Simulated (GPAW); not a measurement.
# AlAs (F-43m) in GPAW: settings compared

Aim: see how the results for AlAs move with the level of theory and the settings. Levels: RPBE, GLLB-SC. Tasks: dielectric tensor.

Program: GPAW 26.7.0. These are calculated values, not measurements. Logs are shortened: lines on timing, memory, paths and dates and some standing lists are left out, and cuts for length are marked. The log counts tension as positive stress, the text compression.

**What was measured.**

From a printed reference work, textbook, for a bulk crystal of AlAs: high-frequency dielectric constant 8.16.

How close the calculation comes is told below.

## Step 1: The crystal as given

It takes space group F-43m (No. 216, cubic). The conventional cell has a = 5.661 Å, b = 5.661 Å, c = 5.661 Å, α = 90.00°, β = 90.00°, γ = 90.00°. As (site symmetry -43m) is surrounded by 4 Al at 2.45 Å. Around Al (site symmetry -43m) lie 4 As at 2.45 Å.

## Step 2: Dielectric tensor, RPBE

File run.py:

```python
import numpy as np
from ase import Atoms
from ase.dft.bandgap import bandgap
from ase.io import write
from gpaw import GPAW, PW
from gpaw.response.df import DielectricFunction

atoms = Atoms(['As', 'Al'],
              cell=[[0.0, 2.8304, 2.8304],
                    [2.8304, 0.0, 2.8304],
                    [2.8304, 2.8304, 0.0]],
              scaled_positions=[[0.75, 0.75, 0.75],
                                [0.0, 0.0, 0.0]],
              pbc=True)

calc = GPAW(mode=PW(400),
            xc='RPBE',
            kpts={'size': (7, 7, 7), 'gamma': True},
            occupations={'name': 'fermi-dirac', 'width': 0.001},
            nbands=11,
            convergence={'density': 1e-06},
            maxiter=150,
            txt='gpaw.txt')
atoms.calc = calc
energy = atoms.get_potential_energy()
calc.write('gs.gpw')
write('result.traj', atoms)
print(f'Energy: {energy:.6f} eV')
print('Fermi level:', round(calc.get_fermi_level(), 4), 'eV')
print(f'Gap: {bandgap(calc)[0]:.4f} eV, direct: {bandgap(calc, direct=True)[0]:.4f} eV')

for size in [(20, 20, 20)]:
    name = 'x'.join(str(n) for n in size)
    dense = calc.fixed_density(kpts={'size': size, 'gamma': True},
                               nbands=30, convergence={'bands': 24, 'eigenstates': 1e-7},
                               update_fermi_level=True, txt=f'dense-{name}.txt')
    dense.write(f'{name}.gpw', mode='all')
    df = DielectricFunction(f'{name}.gpw', frequencies=np.array([0.0]), hilbert=False, eta=0.001,
                            ecut=80, nbands=24, intraband=False, txt=f'df-{name}.txt')
    for xc in ['RPA']:
        for direction in ['x', 'y', 'z', [0, 1, 1], [1, 0, 1], [1, 1, 0]]:
            e0, e = df.get_macroscopic_dielectric_constant(xc=xc, direction=direction)
            print(f'{name} {xc} {direction}: {e0:.4f} without, {e:.4f} with local fields')
```

Potentials or basis: the program's PAW data sets (release 1.2.1) made for this functional, pw.

Launch:

```
$ OMP_NUM_THREADS=1 python run.py
```

gpaw.txt:

```text
__  _  _
 | _ |_)|_||  |
 |__||  | ||/\| - 26.7.0

Input parameters:
  mode=PW(ecut=400.0),
  convergence={'density': 1e-06},
  kpts=MonkhorstPack(size=(7, 7, 7), gamma=True),
  maxiter=150,
  nbands=11,
  occupations=Occupations(name='fermi-dirac', width=0.001),
  xc=XC(name='RPBE')

Diagonalizing LCAO Hamiltonian
Converting LCAO to pw mode

                    As

       Al

Atoms  # Å, Bohr magnetons
|   | symbol |        x |        y |        z |    initial magnetic moments |
|---|--------|----------|----------|----------|-----------------------------|
| 0 |     As | 4.245600 | 4.245600 | 4.245600 | ( 0.0000,  0.0000,  0.0000) |
| 1 |     Al | 0.000000 | 0.000000 | 0.000000 | ( 0.0000,  0.0000,  0.0000) |

Unit cell  # Å
| periodic |        x |        y |        z |  lengths |    angles |
|----------|----------|----------|----------|----------|-----------|
|      yes | 0.000000 | 2.830400 | 2.830400 | 4.002790 | 60.000000 |
|      yes | 2.830400 | 0.000000 | 2.830400 | 4.002790 | 60.000000 |
|      yes | 2.830400 | 2.830400 | 0.000000 | 4.002790 | 60.000000 |

Number of symmetries: 24
Symmetry operations  # r_c * U_cc + t_c -> r_c
|    | kind |            matrix            |
|----|------|------------------------------|
|  0 |  E   |  1, 0, 0,  0, 1, 0,  0, 0, 1 |
|  1 |  σ   |  1, 0, 0,  0, 0, 1,  0, 1, 0 |
|  2 |  σ   |  1, 0,-1,  0, 1,-1,  0, 0,-1 |
|  3 |  C3  |  1, 0,-1,  0, 0,-1,  0, 1,-1 |
|  4 |  C3  |  1,-1, 0,  0,-1, 1,  0,-1, 0 |
|  5 |  σ   |  1,-1, 0,  0,-1, 0,  0,-1, 1 |
|  6 |  σ   |  0, 1, 0,  1, 0, 0,  0, 0, 1 |
|  7 |  C3  |  0, 1, 0,  0, 0, 1,  1, 0, 0 |
|  8 |  C2  |  0, 1,-1,  1, 0,-1,  0, 0,-1 |
|  9 |  S4  |  0, 1,-1,  0, 0,-1,  1, 0,-1 |
| 10 |  C3  |  0, 0, 1,  1, 0, 0,  0, 1, 0 |
| 11 |  σ   |  0, 0, 1,  0, 1, 0,  1, 0, 0 |
| 12 |  S4  |  0, 0,-1,  1, 0,-1,  0, 1,-1 |
| 13 |  C3  |  0, 0,-1,  0, 1,-1,  1, 0,-1 |
| 14 |  S4  |  0,-1, 1,  1,-1, 0,  0,-1, 0 |
| 15 |  C2  |  0,-1, 1,  0,-1, 0,  1,-1, 0 |
| 16 |  C3  |  0,-1, 0,  1,-1, 0,  0,-1, 1 |
| 17 |  S4  |  0,-1, 0,  0,-1, 1,  1,-1, 0 |
| 18 |  S4  | -1, 1, 0, -1, 0, 1, -1, 0, 0 |
| 19 |  C3  | -1, 1, 0, -1, 0, 0, -1, 0, 1 |
| 20 |  C3  | -1, 0, 1, -1, 1, 0, -1, 0, 0 |
| 21 |  S4  | -1, 0, 1, -1, 0, 0, -1, 1, 0 |
| 22 |  σ   | -1, 0, 0, -1, 1, 0, -1, 0, 1 |
| 23 |  C2  | -1, 0, 0, -1, 0, 1, -1, 1, 0 |

BZ-sampling:
  Number of BZ points: 343
  Number of IBZ points: 20

  Monkhorst-Pack size: [7, 7, 7]
  Monkhorst-Pack shift: [0, 0, 0]

K-points  # in reciprocal-cell coordinates
|     |                                coordinates |     weight |
|-----|--------------------------------------------|------------|
|   0 | (  0.00000000,   0.00000000,   0.00000000) | 0.00291545 |
|   1 | (  0.14285714,   0.14285714,   0.00000000) | 0.01749271 |
|   2 | (  0.14285714,   0.14285714,   0.14285714) | 0.02332362 |
|   3 | (  0.28571429,   0.14285714,   0.14285714) | 0.03498542 |
|   4 | (  0.28571429,   0.28571429,   0.00000000) | 0.01749271 |
|   5 | (  0.28571429,   0.28571429,   0.14285714) | 0.06997085 |
|   6 | (  0.28571429,   0.28571429,   0.28571429) | 0.02332362 |
|   7 | (  0.42857143,  -0.28571429,  -0.28571429) | 0.03498542 |
|   8 | (  0.42857143,   0.28571429,  -0.42857143) | 0.13994169 |
|   9 | (  0.42857143,   0.28571429,  -0.28571429) | 0.06997085 |
| ... |                                            |            |
|  19 | (  0.42857143,   0.42857143,   0.42857143) | 0.02332362 |

Plane wave coefficients: 869
Cutoff: 400.0 eV

Spin-components: 1 (collinear spins)
Bands:           11
Projectors:      10
Spin-degeneracy: 2
Datatype:        complex128

Parallelization:
  kpt:    1
  domain: 1
  band:   1

Density:
  Valence electrons: 8.0
  Components: 1
  Grid points: [20 20 20]
  Charge: 0.0  # |e|

Potential:
  Grid points: [20 20 20]

species:
  As:
    name:    Arsenic
    Z:       33.0
    valence: 5
    core:    28
    charge:  0.0  # [|e|]
    compensation charges:
      type: gauss
      rc: 0.33  # [Å]
      lmax: 2
    cutoffs:
      filter: 1.87  # [Å]
      core: 2.96  # [Å]
    projectors
    | kind |    occ | energy [eV] | rcut [Å] |
    |------|--------|-------------|----------|
    |   4s |  2.000 |     -14.426 |    1.058 |
    |   4p |  3.000 |      -5.163 |    1.058 |
    |    s |        |      12.785 |    1.058 |
    |    p |        |      22.048 |    1.058 |
    |    d |        |       0.000 |    1.058 |

    Using partial waves for As as LCAO basis

  Al:
    name:    Aluminium
    Z:       13.0
    valence: 3
    core:    10
    charge:  0.0  # [|e|]
    compensation charges:
      type: gauss
      rc: 0.34  # [Å]
      lmax: 2
    cutoffs:
      filter: 1.91  # [Å]
      core: 2.36  # [Å]
    projectors
    | kind |    occ | energy [eV] | rcut [Å] |
    |------|--------|-------------|----------|
    |   3s |  2.000 |      -7.732 |    1.085 |
    |   3p |  1.000 |      -2.717 |    1.085 |
    |    s |        |      19.479 |    1.085 |
    |    p |        |      24.495 |    1.085 |
    |    d |        |       0.000 |    1.085 |

    Using partial waves for Al as LCAO basis

Reference energy: -68115.809256  # eV

eigensolver:
  PPCG
  Converge bands: occupied
  niter=2

density mixing:
  MSR1-Mixer
  Pratt-step length: 0.05
  Maximum mixing coefficient: 0.75
  Old densities: 10
  SVD Regularization: 0.005
  Good broyden scale: 1.0
  Trust region scale: 1.0
  Backstep threshold: 4.0
  History deletion threshold: 6.0
  Fourier metric: weight=20.0, sigma=0.015

occupation numbers:
  Fermi-Dirac:
    width: 0.0010  # eV

poisson solver:
  ecut: 3200.0  # eV

xc functional:
  name: RPBE with 2 nearest neighbor stencil

convergence criteria:
- Maximum integral of absolute [dens]ity change: 1e-06 electrons / valence electron
- Maximum [total energy] change in last 3 cyles: 0.0005 eV / valence electron
- Maximum integral of absolute [eigenst]ate change: 4e-08 eV^2 / valence electron
maximum number of iterations: 150

SCF iterations
|iter     | |      energy | eigst |  dens |
|---------|-|-------------|-------|-------|
|iter:   1| |   -8.824295 | -0.46 |       |
|iter:   2| |   -8.804491 | -2.66 | -0.83 |
|iter:   3| |   -8.732535 | -2.03 | -0.86 |
|iter:   4| |   -8.736174 | -3.39 | -1.45 |
|iter:   5| |   -8.736660 | -4.44 | -2.00 |
|iter:   6| |   -8.736687c| -5.91 | -2.80 |
|iter:   7| |   -8.736688c| -7.43c| -3.67 |
|iter:   8| |   -8.736688c| -8.38c| -4.18 |
|iter:   9| |   -8.736688c| -8.99c| -5.27 |
|iter:  10| |   -8.736688c| -9.43c| -5.73 |
|iter:  11| |   -8.736688c|-10.77c| -6.57c|

Converged in 11 steps
Energy contributions relative to reference atoms: (reference = -68115.809256)

Energy contributions:
  Kinetic:          19.961417
  Coulomb:         -17.586552
  Zero:             -0.022019
  External:          0.000000
  Xc:              -11.089533
  Entropy:          -0.000000
  Spinorbit:         0.000000
  ----------------------------
  Free energy:      -8.736688
  Extrapolated:     -8.736688

dipole moment: (-6.336775, -6.336775, -6.336775)  # |e|*Ang

Fermi level: 5.245
Eigenvalues  # (at kpt = [0.000, 0.000, 0.000])
| band index |      eig [eV] | occ [0-2] |
|------------|---------------|-----------|
|          0 |        -7.425 |     2.000 |
|          1 |         4.403 |     2.000 |
|          2 |         4.403 |     2.000 |
|          3 |         4.403 |     2.000 |
|          4 |         6.595 |     0.000 |
|          5 |         8.719 |     0.000 |
|          6 |         8.719 |     0.000 |
|          7 |         8.719 |     0.000 |
|          8 |        13.422 |     0.000 |
|          9 |        13.422 |     0.000 |
|         10 |        13.527 |     0.000 |

Gap: 1.616 eV
Transition (v -> c):
  (s=0, k=0, n=3, [0.00, 0.00, 0.00]) -> (s=0, k=16, n=4, [0.43, 0.43, 0.00])
Direct/indirect transitions are different
Direct gap: 2.192 eV
Transition at: (s=0, k=0, n=3, [0.00, 0.00, 0.00])
# Writing to gs.gpw (mode='')
```

It took 98 s on 1 thread of Arm Neoverse V1, shared host; peak memory 0.39 GiB.

Results:

```yaml
Free_energy: -8.7367 eV
Band_gap_on_the_k_mesh: 1.62 eV, indirect (least direct gap 2.19 eV)
Electronic_dielectric_tensor_diagonal: 8.24
```

Electronic dielectric tensor:
```
8.24 0.00 0.00
0.00 8.24 0.00
0.00 0.00 8.24
```

Caveat: the long-wavelength limit can be off by a per cent or two.

## Step 3: Dielectric tensor, GLLB-SC

run.py, as its differences from that of step 2:

```diff
@@ -16,3 +16,3 @@
 calc = GPAW(mode=PW(400),
-            xc='RPBE',
+            xc='GLLBSC',
             kpts={'size': (7, 7, 7), 'gamma': True},
@@ -27,3 +27,2 @@
 write('result.traj', atoms)
-print(f'Energy: {energy:.6f} eV')
 print('Fermi level:', round(calc.get_fermi_level(), 4), 'eV')
```

Potentials or basis: the program's PAW data sets (release 1.2.1) made for this functional, pw.

Launch:

```
$ OMP_NUM_THREADS=1 python run.py
```

gpaw.txt:

```text
___ ___ ___ _ _ _
 |   |   |_  | | | |
 | | | | | . | | | |
 |__ |  _|___|_____|  26.7.0
 |___|_|

Input parameters:
  convergence: {density: 1e-06}
  kpts: {gamma: True,
         size: (7, 7, 7)}
  maxiter: 150
  mode: {ecut: 400.0,
         name: pw}
  nbands: 11
  occupations: {name: fermi-dirac,
                width: 0.001}
  xc: GLLBSC

System changes: positions, numbers, cell, pbc, initial_charges, initial_magmoms

Initialize ...

species:
  As:
    name:    Arsenic
    Z:       33.0
    valence: 5
    core:    28
    charge:  0.0  # [|e|]
    compensation charges:
      type: gauss
      rc: 0.33  # [Å]
      lmax: 2
    cutoffs:
      filter: 1.87  # [Å]
      core: 2.96  # [Å]
    projectors
    | kind |    occ | energy [eV] | rcut [Å] |
    |------|--------|-------------|----------|
    |   4s |  2.000 |     -16.478 |    1.058 |
    |   4p |  3.000 |      -7.456 |    1.058 |
    |    s |        |      10.734 |    1.058 |
    |    p |        |      19.755 |    1.058 |
    |    d |        |       0.000 |    1.058 |

    Using partial waves for As as LCAO basis

  Al:
    name:    Aluminium
    Z:       13.0
    valence: 3
    core:    10
    charge:  0.0  # [|e|]
    compensation charges:
      type: gauss
      rc: 0.34  # [Å]
      lmax: 2
    cutoffs:
      filter: 1.91  # [Å]
      core: 2.36  # [Å]
    projectors
    | kind |    occ | energy [eV] | rcut [Å] |
[... 94 lines left out ...]
  |  1.000 | RESPONSE   | eps=0.0500 eV                                 |
  |  1.000 | XC         | GGA_C_PBE_SOL with 2 nearest neighbor stencil |
  -----------------------------------------------------------------------

Number of atoms: 2
Number of atomic orbitals: 8
Number of bands in calculation: 11
Number of valence electrons: 8
Bands to converge: occupied

... initialized

Initializing position-dependent things.

Density initialized from atomic densities
Creating initial wave functions:
  8 bands from LCAO basis set
  3 bands from random numbers

                    As

       Al

Atomic positions and initial magnetic moments

Positions:
   0 As     4.245600    4.245600    4.245600    ( 0.0000,  0.0000,  0.0000)
   1 Al     0.000000    0.000000    0.000000    ( 0.0000,  0.0000,  0.0000)

Unit cell:
           periodic     x           y           z      points  spacing
  1. axis:    yes    0.000000    2.830400    2.830400    20     0.1634
  2. axis:    yes    2.830400    0.000000    2.830400    20     0.1634
  3. axis:    yes    2.830400    2.830400    0.000000    20     0.1634

  Lengths:   4.002790   4.002790   4.002790
  Angles:   60.000000  60.000000  60.000000

Effective grid spacing dv^(1/3) = 0.1783

iter:   1   -10.115053
iter:   2   -10.588876   -1.71  -0.74
iter:   3   -10.009010   -1.95  -0.71
iter:   4    -9.862374   -1.93  -1.01
iter:   5    -9.954910   -2.93  -1.42
iter:   6    -9.954659   -4.16  -1.46
iter:   7    -9.951511c  -4.53  -1.45
iter:   8    -9.960415   -3.82  -1.55
iter:   9    -9.950369   -3.42  -1.62
iter:  10    -9.951711   -4.50  -2.61
iter:  11    -9.951599c  -5.93  -3.51
iter:  12    -9.951128c  -7.11  -3.70
iter:  13    -9.951560c  -7.50c -3.82
iter:  14    -9.951599c  -8.53c -4.67
iter:  15    -9.951567c  -9.93c -4.82
iter:  16    -9.951548c -10.31c -5.28
iter:  17    -9.951554c -11.28c -5.69
iter:  18    -9.951553c -12.92c -6.39c

Converged after 18 iterations.

Dipole moment: (3.166060, 3.166060, 3.166060) |e|*Ang

Energy contributions relative to reference atoms: (reference = -68048.438109)

Kinetic:        +38.555113
Potential:      -34.438865
External:        +0.000000
XC:             -14.184978
Entropy (-ST):   -0.000000
Local:           +0.117177
SIC:             +0.000000
--------------------------
Free energy:     -9.951553
Extrapolated:    -9.951553

GLLBSC response reference energy: 3.56457 eV (from HOMO)

Showing only first 2 kpts
 Kpt  Band  Eigenvalues  Occupancy
  0     2      3.56457    2.00000
  0     3      3.56457    2.00000
  0     4      6.11957    0.00000
  0     5      8.17447    0.00000

  1     2      2.97572    2.00000
  1     3      2.97572    2.00000
  1     4      7.38562    0.00000
  1     5      7.63859    0.00000

Fermi level: 3.76113

Gap: 1.797 eV
Transition (v -> c):
  (s=0, k=0, n=3, [0.00, 0.00, 0.00]) -> (s=0, k=16, n=4, [0.43, 0.43, 0.00])
Direct/indirect transitions are different
Direct gap: 2.555 eV
Transition at: (s=0, k=0, n=3, [0.00, 0.00, 0.00])
Writing to gs.gpw (mode='')
```

Wall time 1.8 min (1 thread of Arm Neoverse V1, shared host); peak memory 0.38 GiB.

What came out:

```
Band gap on the k mesh, Kohn-Sham part alone : 1.80 eV, indirect (least direct gap 2.55 eV)
Electronic dielectric tensor (diagonal)      : 7.43
```

Electronic dielectric tensor:
```
7.43 0.00 0.00
0.00 7.43 0.00
0.00 0.00 7.43
```

Caveat: a model potential gives levels but no total energy; the long-wavelength limit can be off by a per cent or two; response on these states lacks terms of the Hamiltonian.

## Step 4: Comparison with measurements

Step 2. A measured high-frequency dielectric constant of AlAs is 8.16 (a printed reference work, textbook); the calculated 8.24 misses it by +1.0 %.

Step 3. Against the measured high-frequency dielectric constant of AlAs, 8.16 (a printed reference work, textbook), the calculated 7.43 is off by -8.9 %.
